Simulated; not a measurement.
Input and command of a calculation (plane waves; scalar-relativistic PAW potentials unless the input names others):

```yaml
crystal:
  lattice:
    - [2.7884, -2.7884, 0.0]
    - [2.7884, 0.0, -2.7884]
    - [5.69227005, 5.69227005, 5.69227005]
  atoms:
    - { symbol: Sr, position: [0.6666666667, 0.6666666667, 0.1633020929] }
    - { symbol: Sr, position: [0.0, 0.0, 0.8164451504] }
    - { symbol: Sr, position: [0.3333333333, 0.3333333333, 0.4898736216] }
    - { symbol: Cl, position: [0.6666666667, 0.6666666667, 0.4082307395] }
    - { symbol: Cl, position: [1.0, 0.0, 0.0816592108] }
    - { symbol: Cl, position: [0.3333333333, 0.3333333333, 0.7348022682] }
    - { symbol: Cl, position: [0.6666666667, 0.6666666667, 0.8980880325] }
    - { symbol: Cl, position: [1.0, 1.0, 0.5715165038] }
    - { symbol: Cl, position: [0.3333333333, 0.3333333333, 0.2449449751] }
basis:
  ecutwfc: 420
kpoints:
  mp_grid: { grid: [5, 5, 2] }
hamiltonian:
  xc: lda
scf:
  occupations: { method: gaussian, width: 0.05 }
  max_iter: 100
output:
  forces: true
  eigenvalues: true
  stress: true
```

```bash
dft run input.yaml --threads 2 --pin off --max-ram 2560MiB --backend cpu --events-out ev --progress --plain --runs-dir out
```

Abridged log:
```
Basis set: ecut = 420 eV, 2613 PW (Γ)
Bands: 45, of which v1, the nominal top of the filled ones, is band 36 counted from 1 (35 counted from 0)
Symmetry: 12 space group operations
k-points: 10 of 50
SCF iter   1: F=—  HF=-16602.781245 eV  |F-HF|=—  |Δ(HF+E_count)|=         —  Δρ=9.68e-3  dr2=1.11e-1  ethr=1.77e-3  ⟨swp⟩=13.6  Hψ=2765  notcnv=0  defer=1
SCF iter   2: F=—  HF=-16602.755176 eV  |F-HF|=—  |Δ(HF+E_count)|=   2.61e-2  Δρ=5.11e-3  dr2=3.03e-2  ethr=1.54e-4  ⟨swp⟩=2.1  Hψ=743  notcnv=0  defer=21
SCF iter   3: F=—  HF=-16602.747757 eV  |F-HF|=—  |Δ(HF+E_count)|=   7.42e-3  Δρ=7.26e-4  dr2=9.16e-4  ethr=4.21e-5  ⟨swp⟩=2.0  Hψ=628  notcnv=0  defer=13
automatic band count: iteration 3 solves 44 bands in place of 45: the levels show a gap, and the empty bands left out lie too high to hold charge; the band table lists the bands solved (type scf.n_extra_bands for more)
SCF iter   4: F=—  HF=-16602.747819 eV  |F-HF|=—  |Δ(HF+E_count)|=   6.22e-5  Δρ=2.12e-4  dr2=7.53e-5  ethr=1.27e-6  ⟨swp⟩=2.3  Hψ=754  notcnv=0  defer=13
SCF iter   5: F=—  HF=-16602.747831 eV  |F-HF|=—  |Δ(HF+E_count)|=   1.13e-5  Δρ=6.08e-5  dr2=6.71e-6  ethr=1.05e-7  ⟨swp⟩=2.0  Hψ=649  notcnv=0  defer=13
SCF iter   6: F=—  HF=-16602.747832 eV  |F-HF|=—  |Δ(HF+E_count)|=   1.21e-6  Δρ=1.58e-5  dr2=3.43e-7  ethr=9.31e-9  ⟨swp⟩=2.0  Hψ=586  notcnv=0  defer=13
SCF iter   7: F=-16602.747832 eV  HF=-16602.747832 eV  |F-HF|=8.04e-10  |Δ(HF+E_count)|=   3.98e-9  Δρ=3.57e-6  dr2=1.49e-8  ethr=1.39e-10  ⟨swp⟩=10.7  Hψ=2274  notcnv=0
SCF 1 converged in 7 iterations: F = -16602.747832 eV  dr2 = 1.49e-8
SCF converged after 7 iterations
Free energy (F): -16602.747832 eV
Harris-Foulkes:  -16602.747832 eV  (|F-HF|=8.04e-10)
Internal energy: -16602.747832 eV  (E = F + TS)
E sigma→0 (E₀):  -16602.747832 eV
Fermi energy:    13.818505 eV
--- Forces (eV/Å), atoms counted from 1 ---
  atom   1  Sr    -0.97170875    -0.97170875    -0.97170875
  atom   2  Sr     0.97170875     0.97170875     0.97170875
  atom   3  Sr     0.00000000     0.00000000     0.00000000
  atom   4  Cl    -0.06086729    -0.06086729    -0.06086729
  atom   5  Cl    -1.37492673    -1.37492673    -1.37492673
  atom   6  Cl    -0.02450431    -0.02450431    -0.02450431
  atom   7  Cl     1.37492673     1.37492673     1.37492673
  atom   8  Cl     0.06086729     0.06086729     0.06086729
  atom   9  Cl     0.02450431     0.02450431     0.02450431
--- Stress (GPa, compression-positive) ---
       88.896721      -3.516658      -3.516658
       -3.516658      88.896721      -3.516658
       -3.516658      -3.516658      88.896721
  P = ⅓ Tr σ = 88.8967 GPa (888.967 kbar)
```

Problem. The run was meant for a cell not far from equilibrium. What is wrong with this input?

Solution. The fault is a lattice far too small (lattice vectors times 0.800). Setting it back cures it. The run converged all the same, with an energy at zero smearing 1.9 eV/atom above the reference's, pressure 88.90 GPa, largest force 2.381 eV/Å, gap on the mesh 4.17 eV, so convergence alone doesn't show that an input is right. A reference run of the cell with lattice vectors 3.4855 -3.4855 0.0000; 3.4855 0.0000 -3.4855; 7.1153 7.1153 7.1153 Å and the atoms in their places converged with pressure -3.19 GPa, largest force 0.176 eV/Å, gap on the mesh 4.88 eV.

Timing: 3 timed runs behind this (inputs of 9 atoms) took 4.3 to 9.8 s of wall time each, on 2 threads (processor not recorded). The program was a development build.
